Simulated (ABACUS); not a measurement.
The system is TlI.

```
Tl I
1.0
     4.19800    0.00000    0.00000
     0.00000    4.19800    0.00000
     0.00000    0.00000    4.19800
Tl I
1 1
Direct
  0.00000 0.00000 0.00000
  0.50000 0.50000 0.50000
```

```yaml
Program: ABACUS 3.10.1
Task: single point
Functional: PBE
Potentials_or_basis: PseudoDojo NC SR 0.4.1 PBE standard
Cutoff: 966 eV
Density_cutoff: 3864 eV
Basis: plane waves
k_mesh: 6 × 6 × 6
Occupations: fermi-dirac, width 0.05 eV
Spin: no spin polarisation
```

On this cell: pressure 1.2 GPa; largest force zero by symmetry; band gap on the k mesh 1.62 eV, indirect (least direct gap 1.98 eV).

The same run follows on a disturbed copy (atoms moved at random, drawn with an rms of 0.05 Å):

```
Tl I
1.0
     4.19800    0.00000    0.00000
     0.00000    4.19800    0.00000
     0.00000    0.00000    4.19800
Tl I
1 1
Direct
  0.99900 0.99330 0.00599
  0.49893 0.50474 0.49473
```

**Question.** What changes?

**Answer.** The energy moves by +0.3 meV/atom; pressure 1.2 GPa; largest force 0.021 eV/Å; band gap on the k mesh 1.62 eV, indirect (least direct gap 1.98 eV).

Forces on the atoms (eV/Å):
```
Tl   0.000  0.015 -0.015
I    0.000 -0.015  0.015
```

Caveats: spin-orbit coupling is left out, which as a rule narrows the gap of such compounds by several tenths of an eV.

A k mesh can miss the band edges.

Of two timed runs behind this (PBE single point; inputs of 2 atoms), the shorter took 7 s of wall time and the longer 39 s, on 4 MPI ranks of Intel Xeon Platinum 8259CL (Skylake/Cascade Lake). Launch command: `OMP_NUM_THREADS=1 mpirun -np 4 abacus > log`. The hosts were shared with other jobs.
